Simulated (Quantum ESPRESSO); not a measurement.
Runs of Quantum ESPRESSO 7.5 on CuO. The typed cell holds 4 atoms: a = 2.880 Å, b = 2.880 Å, c = 5.176 Å, α = 89.81°, β = 89.81°, γ = 89.22°. The cell comes from a database or a generator and needn't be the stable form of this composition.

```tsv
task	level	potentials or basis	cell	k mesh	cutoff (eV)	SCF threshold	most ionic steps	forc conv thr	etot conv thr	ion dynamics	mesh quality	gap on the mesh (eV)	pressure (GPa)	largest force (eV/Å)
single point	PBE	SSSP 1.3 efficiency PBE	as given	9 × 9 × 5	748	8e-10 Ry	-	-	-	-	not flagged	none	5.6	0.01
relaxation of cell and atoms	PBE+D3(BJ)	unnamed-code NC SR PBE	relaxed to 0.3 kbar	5 × 5 × 3	1252	8e-10 Ry	40	0.0004 Ry/bohr	1e-05 Ry	bfgs	coarse	none	0.1	-
band structure	r2SCAN	SG15 PBE 1.2	as given	6 × 6 × 4	1197	1e-08 Ry	-	-	-	-	coarse	none	(a)	0.01
single point	PBE	SSSP 1.3 efficiency PBE	atoms moved at random, drawn with an rms of 0.05 Å	9 × 9 × 5	748	8e-10 Ry	-	-	-	-	not flagged	none	5.9	0.69
```

Alike in all rows: no spin polarisation; smearing fermi-dirac 0.05 eV.

Fill in the values left out.

(a) -0.5.

Caveats: some runs use coarse meshes; the run has no spin polarisation; semilocal functionals often make such compounds metallic where correlation or magnetic order opens a gap, which also shifts bond lengths; pairwise dispersion overbinds metals, which lowers pressure and volume (some runs); the potentials were made for another functional, which shifts forces and pressure (some runs).

A gap of «none» marks a metal or a gap under the smearing width.

The runs don't all hold the same shells in valence.

Wall times with 4 atoms in the input: PBE single point (2 runs), 65 s to 5.7 min each on 2 threads or MPI ranks; r2SCAN band structure, 12 min on one thread; PBE+D3(BJ) cell relaxation, 17 min on one thread. They ran on Arm Neoverse V1 or Arm Neoverse V2. Launch command of the longest: `OMP_NUM_THREADS=1 pw.x -in pw.in > pw.out`. Each time covers all that its run computed. The hosts were shared with other jobs.
